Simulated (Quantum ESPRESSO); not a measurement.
A run of Quantum ESPRESSO 7.5 is set up as follows.

The input pw.in:

```
&CONTROL
  calculation = 'scf'
  prefix = 'pwscf'
  outdir = './tmp'
  pseudo_dir = './pseudo'
  tprnfor = .true.
  tstress = .true.
  disk_io = 'low'
/
&SYSTEM
  ibrav = 0
  celldm(1) = 8
  nat = 4
  ntyp = 2
  ecutwfc = 55
  ecutrho = 440
  nbnd = 31
  occupations = 'smearing'
  smearing = 'fd'
  degauss = 0.00367493
/
&ELECTRONS
  conv_thr = 8d-10
  electron_maxstep = 120
  mixing_beta = 0.5
/
ATOMIC_SPECIES
Pt   195.0840 pt_pbe_v1.4.uspp.F.UPF
Te   127.6000 Te_pbe_v1.uspp.F.UPF
CELL_PARAMETERS alat
  0.4680771595442   0.2702444740694   1.5734411227369
 -0.4680771595442   0.2702444740694   1.5734411227369
  0.0000000000000  -0.5404889481388   1.5734411227369
ATOMIC_POSITIONS crystal
Pt     0.1296666667    0.1296666667    0.1296666667
Pt     0.8703333333    0.8703333333    0.8703333333
Te     0.4020000000    0.4020000000    0.4020000000
Te     0.5980000000    0.5980000000    0.5980000000
K_POINTS automatic
8 8 8 0 0 0
```

The input pp_density.in:

```
&INPUTPP
  prefix = 'pwscf'
  outdir = './tmp'
  filplot = 'density.dat'
  plot_num = 0
/
&PLOT
  nfile = 1
  filepp(1) = 'density.dat'
  iflag = 3
  output_format = 6
  fileout = 'density.cube'
/
```

The input pp_potential.in:

```
&INPUTPP
  prefix = 'pwscf'
  outdir = './tmp'
  filplot = 'potential.dat'
  plot_num = 11
/
&PLOT
  nfile = 1
  filepp(1) = 'potential.dat'
  iflag = 3
  output_format = 6
  fileout = 'potential.cube'
/
```

Potentials or basis: SSSP 1.3 efficiency PBE.

Launch:

```bash
$ OMP_NUM_THREADS=1 mpirun -n 2 pw.x -nk 2 -in pw.in > pw.out
$ OMP_NUM_THREADS=1 mpirun -n 1 pp.x -in pp_density.in > pp_density.out
$ OMP_NUM_THREADS=1 mpirun -n 1 pp.x -in pp_potential.in > pp_potential.out
```

(1) Estimate the band gap on the k mesh.

(2) What does it give for the largest force?

Results:

(1) none (metal or under the smearing width).

(2) 0.632 eV/Å.

Timing: the PBE single point behind this (4 atoms in its input) took 4.9 min of wall time on 2 MPI ranks of AMD EPYC 7R43 (Zen 3). The host was shared, so the time is rough.
